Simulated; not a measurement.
# Rb3Sb (P6_3/mmc): the volume at zero pressure

Where does the pressure of Rb3Sb (P6_3/mmc) vanish? 

Method: DFT PBE, scalar-relativistic, plane waves, PAW.

**The experiment to reproduce.**

From a printed reference work (data compilation), for a bulk crystal of Rb3Sb: lattice constant a 6.29 Å.

The runs below try to reproduce these values; the comparison stands at the end.

**1. The system as given**

Symmetry: P6_3/mmc, No. 194, hexagonal system. The conventional cell has a = 6.375 Å, b = 6.375 Å, c = 11.267 Å, α = 90.00°, β = 90.00°, γ = 120.00°. Around Rb (site symmetry -6m2) lie 3 Sb at 3.68 Å and 6 Rb at 4.14 Å. Rb (site symmetry 3m) is surrounded by 4 Sb at 3.74 to 4.14 Å and 7 Rb at 3.78 to 4.14 Å. Around Sb (site symmetry -6m2) lie 11 Rb at 3.68 to 4.14 Å.

As a file:

```cif
data_structure
_symmetry_space_group_name_H-M 'P 1'
_symmetry_Int_Tables_number 1
_cell_length_a 6.3752
_cell_length_b 6.3752
_cell_length_c 11.2666
_cell_angle_alpha 90.000
_cell_angle_beta 90.000
_cell_angle_gamma 120.000
_cell_volume 396.56
loop_
_atom_site_label
_atom_site_type_symbol
_atom_site_fract_x
_atom_site_fract_y
_atom_site_fract_z
_atom_site_occupancy
Rb1 Rb 0.00000 0.00000 0.25000 1
Rb2 Rb 0.00000 0.00000 0.75000 1
Rb3 Rb 0.33333 0.66667 0.58234 1
Rb4 Rb 0.66667 0.33333 0.08234 1
Rb5 Rb 0.66667 0.33333 0.41766 1
Rb6 Rb 0.33333 0.66667 0.91766 1
Sb1 Sb 0.33333 0.66667 0.25000 1
Sb2 Sb 0.66667 0.33333 0.75000 1
```

**2. First run, at the start cell**

input.yaml

```yaml
crystal:
  lattice:
    - [6.3752123316, 0.0, 0.0]
    - [-3.1876061658, 5.5210958337, 0.0]
    - [0.0, 0.0, 11.26663369]
  atoms:
    - { symbol: Rb, position: [0.0, 0.0, 0.25] }
    - { symbol: Rb, position: [0.0, 0.0, 0.75] }
    - { symbol: Rb, position: [0.33333333, 0.66666667, 0.58233995] }
    - { symbol: Rb, position: [0.66666667, 0.33333333, 0.08233995] }
    - { symbol: Rb, position: [0.66666667, 0.33333333, 0.41766005] }
    - { symbol: Rb, position: [0.33333333, 0.66666667, 0.91766005] }
    - { symbol: Sb, position: [0.33333333, 0.66666667, 0.25] }
    - { symbol: Sb, position: [0.66666667, 0.33333333, 0.75] }
basis:
  ecutwfc: 420
  ecutrho_ratio: 4
kpoints:
  mp_grid: { grid: [6, 6, 4] }
hamiltonian:
  xc: pbe
scf:
  occupations: { method: gaussian, width: 0.05 }
output:
  forces: true
  stress: true
  eigenvalues: true
relax:
  f_tol: 0.01
  max_steps: 60
  cell: { stress_tol: 0.04 }
```

On the command line:

```console
$ dft run input.yaml --threads 2 --pin off --max-ram 5120MiB --backend cpu --events-out ev --progress --plain --runs-dir out
```

Standard output, shortened:

```text
Warning: RAYON_NUM_THREADS=2 ignored (pool sized by the plan → 2); use --threads N
[...]
Pseudopotentials: kind: paw
Pseudopotential: Rb, paw, valence charge 9, recommended cutoff 420 eV (normal), Rb.paw
Pseudopotential: Sb, paw, valence charge 15, recommended cutoff 420 eV (normal), Sb.paw
Functional definition: PBE
[...]
Crystal: 8 atoms, lattice volume = 396.565 Å³
Basis set: ecut = 420 eV, 7849 PW (Γ), exchange–correlation on 90×90×160 points (8 copies of the dense FFT grid, shifted against one another)
Bands: 51, of which v1, the nominal top of the filled ones, is band 42 counted from 1 (41 counted from 0)
Symmetry: 24 space group operations
Space group: P63/mmc (ITA 194), of the structure as read, at distance tolerance 7.3e-5 Å
k-points: 21 of 144
[...]
SCF iter   1: F=—  HF=-32575.989345 eV  |F-HF|=—  |Δ(HF+E_count)|=         —  Δρ=9.56e-4  dr2=6.61e-3  ethr=1.77e-3  ⟨swp⟩=11.2  Hψ=5027  notcnv=0  defer=2
[...]
relax step   1: F+E_penalty+E_count = -32575.99148969 eV  Δ(F+E_penalty+E_count) = +0.000e0 eV  max|allowed force component| = 2.997e-2 eV/Å  Δτ_max = 0.0000 Å  P = +0.251 GPa  Ω = 396.565 Å³  (8 SCF iters, dr2 threshold 1.00e-7 eV, accepted)
[...]
  atom   3  Rb    -0.00000000    -0.00000000     0.00214750
  atom   4  Rb     0.00000000     0.00000000     0.00214750
  atom   5  Rb    -0.00000000     0.00000000    -0.00214750
  atom   6  Rb    -0.00000000    -0.00000000    -0.00214750
  atom   7  Sb     0.00000000     0.00000000     0.00000000
  atom   8  Sb     0.00000000    -0.00000000    -0.00000000
[...]
--- Stress (GPa, compression-positive) ---
        0.017357       0.000000       0.000000
        0.000000       0.017357       0.000000
        0.000000       0.000000      -0.001708
  P = ⅓ Tr σ = 0.0110 GPa (0.110 kbar)
--- Band table (eV; the first three rows and the last of 21) ---
[...]
--- Relaxed structure (3 steps of the walk, 3 accepted, 1 SCFs on fresh bases) ---
  F+E_penalty+E_count = -32576.00034505 eV   max|allowed force component| = 2.148e-3 eV/Å   (the final SCF, on the basis selected at the relaxed cell)
  cell:  # Å, volume = 406.2373 Å³
    - [6.4211940189765135, 0.0, 0.0]
    - [-3.2105970094882568, 5.560917143062357, 0.0]
    - [0.0, 0.0, 11.376732744655133]
  atoms:
    - { symbol: Rb, position: [2.5645341860656637e-33, 1.3226512620745613e-33, 0.25] }
    - { symbol: Rb, position: [-1.845524915165997e-33, -1.3749759273874013e-33, 0.75] }
    - { symbol: Rb, position: [0.33333333333333326, 0.6666666666666665, 0.5805779305602059] }
    - { symbol: Rb, position: [0.6666666666666665, 0.33333333333333326, 0.08057793056020587] }
    - { symbol: Rb, position: [0.6666666666666665, 0.33333333333333326, 0.4194220694397941] }
    - { symbol: Rb, position: [0.33333333333333326, 0.6666666666666665, 0.9194220694397941] }
    - { symbol: Sb, position: [0.33333333333333326, 0.6666666666666665, 0.25] }
    - { symbol: Sb, position: [0.6666666666666665, 0.33333333333333326, 0.75] }
```

Wall time 30 s (2 threads of Intel Xeon 6975P-C (Granite Rapids), shared host); peak memory 0.87 GiB.

Step by step:

| step | energy from step 1 (meV/atom) | largest force component (eV/Å) | pressure (GPa) | volume (Å³/atom) |
| --- | --- | --- | --- | --- |
| 1 | 0.0 | 0.030 | 0.25 | 49.571 |
| 2 | -0.6 | 0.024 | 0.16 | 49.983 |
| 3 | -1.1 | 0.002 | 0.01 | 50.780 |
| 4 | -1.1 | 0.002 | 0.01 | 50.780 |

Step 1 is the start. Step 4 repeats the geometry before it on a plane-wave basis chosen anew for the final cell, which leaves the energy as it was.

Read off: volume 50.780 Å³/atom, pressure 0.01 GPa, gap on the mesh 0.08 eV.

**3. Results**

| quantity | value |
| --- | --- |
| volume | 50.780 Å³/atom |
| pressure | 0.01 GPa |
| conventional cell | a = 6.421 Å, b = 6.421 Å, c = 11.377 Å, α = 90.00°, β = 90.00°, γ = 120.00° |
| gap on the mesh | 0.08 eV |

What this shows: The volume went from 49.57 to 50.78 Å³/atom (+2.4 %), where 0.01 GPa is left. A measured lattice constant a of Rb3Sb is 6.29 Å (a printed reference work (data compilation)); the calculated 6.421 Å misses it by +2.1 %. The calculation has no thermal expansion or zero-point motion.
